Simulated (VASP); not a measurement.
# SnS (F-43m) in VASP: a series of runs

Runs on SnS. Level: PBE0. Tasks: single point.

All numbers are computed with VASP 6.6.1; they aren't measurements. Logs are shortened: lines on timing, memory, paths and dates and some standing lists are left out, and cuts for length are marked.

**1. The structure**

It takes space group F-43m (No. 216, cubic). Conventional cell: a = 6.530 Å, b = 6.530 Å, c = 6.530 Å, α = 90.00°, β = 90.00°, γ = 90.00°. Sn (site symmetry -43m) is surrounded by 4 S at 2.83 Å. S (site symmetry -43m) has 4 Sn at 2.83 Å as nearest neighbours.

Measurements of this composition are mostly on another form, of space group No. 62.

**2. Single point, PBE0**

Input file POSCAR:

```
SnS
1.0
    0.0000000000      3.2651420000      3.2651420000
    3.2651420000      0.0000000000      3.2651420000
    3.2651420000      3.2651420000      0.0000000000
Sn S
1 1
Direct
    0.0000000000      0.0000000000      0.0000000000
    0.2500000000      0.2500000000      0.2500000000
```

Input file INCAR.step1:

```
PREC = Accurate ; ENCUT = 340
EDIFF = 1E-5 ; ISMEAR = 0
SIGMA = 0.01 ; LREAL = F
LASPH = T ; NELM = 100
ALGO = Normal ; ISIF = 2
LWAVE = T ; NBANDS = 18
NKRED = 1 ; GGA = PE
```

Input file INCAR.step2:

```
PREC = Accurate ; ENCUT = 340
EDIFF = 1E-6 ; ISMEAR = 0
SIGMA = 0.01 ; LREAL = F
LASPH = T ; NELM = 100
ALGO = Normal ; ISIF = 2
LWAVE = F ; LCHARG = F
GGA = PE ; LHFCALC = T
AEXX = 0.25 ; PRECFOCK = Fast
NBANDS = 18 ; NKRED = 1
ISTART = 1
```

Input file KPOINTS:

```
regular mesh
0
Gamma
  4 4 4
```

Potentials or basis: VASP PAW PBE potentials, release 64 (Sn_d, S).

Launch:

```
cat potpaw_PBE.64/Sn_d/POTCAR potpaw_PBE.64/S/POTCAR > POTCAR
cp INCAR.step1 INCAR
mpirun -np 1 vasp_std > vasp.out
cp INCAR.step2 INCAR
mpirun -np 1 vasp_std > vasp.out
```

OUTCAR:

```text
PREC = Accurate
   ENCUT = 340
   EDIFF = 1E-6
   ISMEAR = 0
   LREAL = F
   LASPH = T
   NELM = 100
   ISIF = 2
   GGA = PE
   LHFCALC = T
   AEXX = 0.25
   PRECFOCK = Fast
   NKRED = 1
   ISTART = 1

 Found      8 irreducible k-points:

 Following reciprocal coordinates:
            Coordinates               Weight
  0.000000  0.000000  0.000000      1.000000
  0.250000  0.000000  0.000000      8.000000
  0.500000  0.000000  0.000000      4.000000
  0.250000  0.250000  0.000000      6.000000
  0.500000  0.250000  0.000000     24.000000
 -0.250000  0.250000  0.000000     12.000000
   k-points           NKPTS =      8   k-points in BZ     NKDIM =     64   number of bands    NBANDS=     18
   number of dos      NEDOS =    301   number of ions     NIONS =      2
   total plane-waves  NPLWV =  21952
   dimension x,y,z NGX =    28 NGY =   28 NGZ =   28
   dimension x,y,z NGXF=    56 NGYF=   56 NGZF=   56
   ions per type =               1   1
   NGX,Y,Z   is equivalent  to a cutoff of  10.08, 10.08, 10.08 a.u.
   NGXF,Y,Z  is equivalent  to a cutoff of  20.16, 20.16, 20.16 a.u.
 SYSTEM =  unknown system
   PREC   = accura    normal or accurate (medium, high low for compatibility)
   ISTART =      1    job   : 0-new  1-cont  2-samecut
   ICHARG =      0    charge: 1-file 2-atom 10-const
   ISPIN  =      1    spin polarized calculation?
   LNONCOLLINEAR =      F non collinear calculations
   LSORBIT =      F    spin-orbit coupling
   LASPH  =      T    aspherical Exc in radial PAW
   ENCUT  =  340.0 eV  24.99 Ry    5.00 a.u.   6.94  6.94  6.94*2*pi/ulx,y,z
   NELM   =    100;   NELMIN=  2; NELMDL=  0     # of ELM steps
   EDIFF  = 0.1E-05   stopping-criterion for ELM
   LREAL  =      F    real-space projection
   EDIFFG = 0.1E-04   stopping-criterion for IOM
   NSW    =      0    number of steps for IOM
   IBRION =     -1    ionic relax: 0-MD 1-quasi-New 2-CG
   NFREE  =      0    steps in history (QN), initial steepest desc. (CG)
   ISIF   =      2    stress and relaxation
   ISYM   =      3    0-nonsym 1-usesym 2-fastsym
   POTIM  = 0.5000    time-step for ionic-motion
   TEBEG  =    0.0;   TEEND  =   0.0 temperature during run
   PSTRESS=    0.0 pullay stress
   NELECT =      20.0000    total number of electrons
   NUPDOWN=      -1.0000    fix difference up-down
   EMIN   =  10.00;   EMAX   =-10.00  energy-range for DOS
   EFERMI =   0.00;   METHOD = LEGACY
   ISMEAR =     0;   SIGMA  =   0.01  broadening in eV -4-tet -1-fermi 0-gaus
   EFERMI_NEDOS =   21; number of points for ismear=-14 and -15
   IALGO  =     38    algorithm
   IMIX   =      1    mixing-type and parameters
     AMIX     =   0.40;   BMIX     =  1.00
     AMIX_MAG =   1.60;   BMIX_MAG =  1.00
  volume/ion in A,a.u.               =      34.81       234.91
  Fermi-wavevector in a.u.,A,eV,Ry     =   1.080205  2.041291 15.875854  1.166842
  Thomas-Fermi vector in A             =   2.216190
   LORBIT       =      0    0 simple, 1 ext, 2 COOP (PROOUT), +10 PAW based schemes
   GGA     = PE    functional components
   LHFCALC =     T    Hartree Fock is set to
   PRECFOCK=fast      Normal, Fast or Accurate (Low or Medium for compatibility)
   ENCUT4O =  -1.0   cutoff for four orbital integrals eV
   NKREDX  =     1    reduce k-point grid by
   NKREDY  =     1    reduce k-point grid by
   NKREDZ  =     1    reduce k-point grid by
   AEXX    =    0.2500 exact exchange contribution
   HFSCREEN=    0.0000 screening length (either q_TF or 0.3 A-1)
   HFSCREENC=   0.0000 screening length for correlation (either q_TF or 0.3 A-1)
   ENCUTFOCK=  -1.0 apply spherical cutoff to Coloumb kernel
   IVDW    =     0    specifies the selected vdW correction
   LEPSILON=     F    determine dielectric tensor
   LRPA    =     F    only Hartree local field effects (RPA)
 non-spin polarized calculation
 Gauss-broadening in eV      SIGMA  =   0.01
  energy-cutoff  :      340.00
  volume of cell :       69.62
 maximum number of plane-waves:       998
  NGX = 16; NGY = 16; NGZ = 16

 number of electron      20.0000012 magnetization

 Free energy of the ion-electron system (eV)
  ---------------------------------------------------
  ext. energy  EPLUGINS =         0.00000000
  ---------------------------------------------------
  free energy    TOTEN  =       -10.90124413 eV

  energy without entropy =      -10.90124413  energy(sigma->0) =      -10.90124413

 E-fermi :   2.9279     XC(G=0):  -6.2870

 val. band max:        2.8197931151   @ k =  -0.2500   0.5000   0.2500
 cond. band min:       4.0475816768   @ k =   0.5000   0.5000   0.0000
 fundamental gap:      1.2277885617
 Fermi energy:         2.9279325124

 k-point     1 :       0.0000    0.0000    0.0000
  band No.  band energies     occupation
      1     -21.1463      2.00000
      2     -21.1463      2.00000
      3     -21.1463      2.00000
      4     -21.1291      2.00000
      5     -21.1291      2.00000
      6     -11.7681      2.00000
[... 10 lines left out ...]
     17      13.3508      0.00000
     18      13.3508      0.00000

 k-point     2 :       0.2500    0.0000    0.0000
  band No.  band energies     occupation
      1     -21.1481      2.00000
      2     -21.1442      2.00000
      3     -21.1442      2.00000
      4     -21.1290      2.00000
      5     -21.1290      2.00000
      6     -11.4979      2.00000
[... 10 lines left out ...]
     17      12.9712      0.00000
     18      16.1463      0.00000

 k-point     3 :       0.5000    0.0000    0.0000
  band No.  band energies     occupation
      1     -21.1494      2.00000
      2     -21.1424      2.00000
      3     -21.1424      2.00000
      4     -21.1283      2.00000
      5     -21.1283      2.00000
      6     -11.1770      2.00000
[... 10 lines left out ...]
     17      12.5451      0.00000
     18      14.1136      0.00000

 k-point     4 :       0.2500    0.2500    0.0000
  band No.  band energies     occupation
      1     -21.1516      2.00000
      2     -21.1418      2.00000
      3     -21.1418      2.00000
      4     -21.1308      2.00000
      5     -21.1279      2.00000
      6     -11.4052      2.00000
[... 10 lines left out ...]
     17      14.9786      0.00000
     18      14.9786      0.00000

 k-point     5 :       0.5000    0.2500    0.0000
  band No.  band energies     occupation
      1     -21.1524      2.00000
      2     -21.1402      2.00000
      3     -21.1396      2.00000
      4     -21.1306      2.00000
      5     -21.1276      2.00000
      6     -11.0761      2.00000
[... 10 lines left out ...]
     17      14.0180      0.00000
     18      14.5491      0.00000

 k-point     6 :      -0.2500    0.2500    0.0000
  band No.  band energies     occupation
      1     -21.1499      2.00000
      2     -21.1417      2.00000
      3     -21.1414      2.00000
      4     -21.1292      2.00000
      5     -21.1287      2.00000
      6     -11.1881      2.00000
[... 10 lines left out ...]
     17      14.0705      0.00000
     18      14.7586      0.00000

 [... further k-points ...]

------------------------ aborting loop because EDIFF is reached ----------------------------------------

  FORCE on cell =-STRESS in cart. coord.  units (eV):
  Direction    XX          YY          ZZ          XY          YZ          ZX
  --------------------------------------------------------------------------------------
  -------------------------------------------------------------------------------------
  Total       -0.4524792     -0.4524792     -0.4524792      0.0000000      0.0000000      0.0000000
  in kB      -10.4129308    -10.4129308    -10.4129308      0.0000000      0.0000000      0.0000000
  external PRESSURE =     -10.4129308 kB  Pullay stress =       0.0000000 kB

 VOLUME and BASIS-vectors are now :
 -----------------------------------------------------------------------------
  energy-cutoff  :      340.00
  volume of cell :       69.62
      direct lattice vectors                 reciprocal lattice vectors
     0.000000000  3.265142000  3.265142000    -0.153132697  0.153132697  0.153132697
     3.265142000  0.000000000  3.265142000     0.153132697 -0.153132697  0.153132697
     3.265142000  3.265142000  0.000000000     0.153132697  0.153132697 -0.153132697

 POSITION                                       TOTAL-FORCE (eV/Angst)
 -----------------------------------------------------------------------------------
      0.00000      0.00000      0.00000         0.000000      0.000000     -0.000000
      1.63257      1.63257      1.63257        -0.000000      0.000000      0.000000
 -----------------------------------------------------------------------------------
    total drift:                               -0.000004     -0.000010     -0.000012

  FREE ENERGIE OF THE ION-ELECTRON SYSTEM (eV)
  ---------------------------------------------------
  free  energy   TOTEN  =       -10.9012441336 eV

  energy  without entropy=      -10.9012441336  energy(sigma->0) =      -10.90124413
```

It took 72 s on 1 thread of Intel Xeon Platinum 8488C (Sapphire Rapids), shared host; peak memory 0.15 GiB.

The run converged, but some of its settings lie outside the range that counts as converged, so its numbers aren't taken as properties of the crystal.

Results:

- Free energy: -10.9012 eV
- Pressure: -1.0 GPa
- Band gap on the k mesh: 1.23 eV, indirect (least direct gap 1.87 eV)

Caveat: the PAW data sets were made with another functional, which shifts forces and pressure a little; spin-orbit coupling is left out, which moves the levels of the heavy elements.

**3. Single point, PBE0**

POSCAR is that of step 2.

INCAR.step1: that of step 2 with these lines changed.

```diff
@@ -1,2 +1,2 @@
-PREC = Accurate ; ENCUT = 340
+PREC = Accurate ; ENCUT = 280
 EDIFF = 1E-5 ; ISMEAR = 0
```

INCAR.step2: that of step 2 with these lines changed.

```diff
@@ -1,2 +1,2 @@
-PREC = Accurate ; ENCUT = 340
+PREC = Accurate ; ENCUT = 280
 EDIFF = 1E-6 ; ISMEAR = 0
```

Input file KPOINTS:

```
regular mesh
0
Gamma
  5 5 5
```

Potentials or basis: VASP PAW PBE potentials, release 64 (Sn_d, S).

Launch:

```
cat potpaw_PBE.64/Sn_d/POTCAR potpaw_PBE.64/S/POTCAR > POTCAR
cp INCAR.step1 INCAR
mpirun -np 1 vasp_std > vasp.out
cp INCAR.step2 INCAR
mpirun -np 1 vasp_std > vasp.out
```

It took 2.7 min on 1 thread of Intel Xeon Platinum 8488C (Sapphire Rapids), shared host; peak memory 0.15 GiB.

The run converged, but some of its settings lie outside the range that counts as converged, so its numbers aren't taken as properties of the crystal.

Results:

| Item | Value |
| --- | --- |
| Free energy | -10.8736 eV |
| Band gap on the k mesh | 1.58 eV, indirect (least direct gap 2.00 eV) |

Caveat: the cutoff is under 1.25 times the usual one of these potentials, so pressure, stress and relaxed cells hold a basis-set (Pulay) error; the PAW data sets were made with another functional, which shifts forces and pressure a little; spin-orbit coupling is left out, which moves the levels of the heavy elements; an odd mesh through Γ misses points on the zone boundary, where band edges often lie.

**4. For comparison**

An earlier run on the cell as given: functional PBE; potentials or basis VASP PAW PBE potentials, release 64 (Sn_d, S); cutoff 520 eV; k mesh 7 × 7 × 7; occupations fermi-dirac, width 0.05 eV; no spin polarisation.

* Pressure: -0.1 GPa
* Band gap on the k mesh: 0.40 eV, indirect (least direct gap 0.81 eV)
